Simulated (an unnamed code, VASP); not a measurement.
**SiO2 in VASP and in the unnamed code**

```
Si O
1.0
    -2.38858    2.41461    3.76976
     2.37049   -2.34789    3.71597
     2.42111    2.38041   -3.72745
Si O
2 4
Direct
  0.96925 0.99777 0.99925
  0.72661 0.28977 0.53905
  0.95001 0.63833 0.84845
  0.36643 0.23309 0.36250
  0.73752 0.12181 0.13937
  0.88227 0.01968 0.64493
```

Change from the starting cell: kmesh displaced: [4, 4, 4] Gamma-centred.

Alike in both runs: task single point; functional LDA; k mesh 4 × 4 × 4; occupations gaussian, width 0.02 eV; no spin polarisation.

|  | VASP | unnamed code |
| --- | --- | --- |
| version | VASP 6.6.1 | unnamed code |
| potentials or method | VASP PAW LDA potentials, release 64 (Si, O) | scalar-relativistic, plane waves, PAW |
| plane-wave cutoff (eV) | 520 | 420 |
| valence electrons in the cell | 32 | 32 |

|  | VASP | unnamed code | unnamed code less VASP |
| --- | --- | --- | --- |
| gap on the k mesh at the Fermi level (eV) | 5.43 | 5.42 | -0.001 |
| least direct gap on the mesh (eV) | 5.43 | 5.42 | -0.001 |
| pressure (GPa) | 5.6 | 5.1 | -0.48 |
| largest component of the traceless stress (GPa) | 12.35 | 12.37 | +0.015 |
| rms of the force components (eV/Å) | 2.841 | 2.826 | -0.0148 |

Atom by atom the forces differ by 0.037 eV/Å (rms over components).

Caveats: the k mesh is coarse (spacing up to 0.46 Å⁻¹), so the values aren't converged; forces of over 1 eV/Å show positions far from the minimum, so gaps and moduli don't describe the material at rest.

How long it took:

- unnamed code: 3.7 s of wall time on 1 thread of a virtual AMD Turin (Zen 5), started by `dft run input.yaml --threads 1 --pin off --max-ram 2560MiB --backend cpu --events-out ev --progress --plain --runs-dir out`.

Each run was timed once on a shared host, so it is rough. A run may also have computed things that aren't shown. The unnamed code was a development build. These times show the scale of the cost.
